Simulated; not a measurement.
# Compressing InAs: a fit and a missing row

InAs, P6_3mc, a = 4.365 Å, c = 7.173 Å. This isn't the usual stable structure of the compound. The program: PBE, PAW, 420 eV, Γ-centred 12×12×6 mesh on 4 atoms, Gaussian smearing 0.10 eV; no spin polarisation. Shape and atoms are relaxed at each volume; pressure is positive in compression.

| V (Å³/atom) | P (GPa) |
| --- | --- |
| 26.040 | ? |
| 26.928 | 5.70 |
| 27.816 | 3.46 |
| 28.703 | 1.58 |
| 29.591 | 0.00 |
| 30.479 | -1.33 |
| 31.367 | -2.44 |
| 32.550 | -3.66 |

Task: Take V0 = 29.591 Å³/atom, fit the third-order Birch–Murnaghan form to the other rows, and predict the missing pressure.

Result: With the Eulerian strain f = ½[(V0/V)^(2/3) − 1] and y = P/[3f(1 + 2f)^(5/2)], the form is the line y = B0 + 1.5 B0 (B0′ − 4) f. Rows (f, y): 0.03244, 50.1; 0.02105, 49.4; 0.01026, 48.8; -0.00976, 47.7; -0.01906, 47.0; -0.03078, 46.5. Means f = 0.0006917, y = 48.250; Σ(Δf)² = 0.003004, ΣΔfΔy = 0.1729; the slope is their ratio. y = 48.21 + 57.57 f GPa, so B0 = 48.2 GPa and B0′ = 4 + 2 × (57.57)/(3 × 48.21) = 4.80. At V = 26.040, f = 0.04448, y = 50.77 and P = 8.38 GPa. The run gave 8.36 GPa, so the fit is 0.02 GPa too high, a small miss on the scale of the series. Note that the gap is open there and closed in the run one row down.

Wall times with 4 atoms in the input, where recorded: PBE fixed-volume relaxation (7 runs), 31 to 77 s each; PBE cell relaxation, 85 s. They ran on one thread of Intel Xeon Platinum 8488C (Sapphire Rapids). The times give a sense of scale, and aren't a controlled comparison. The hosts were shared with other jobs. The program was a development build.
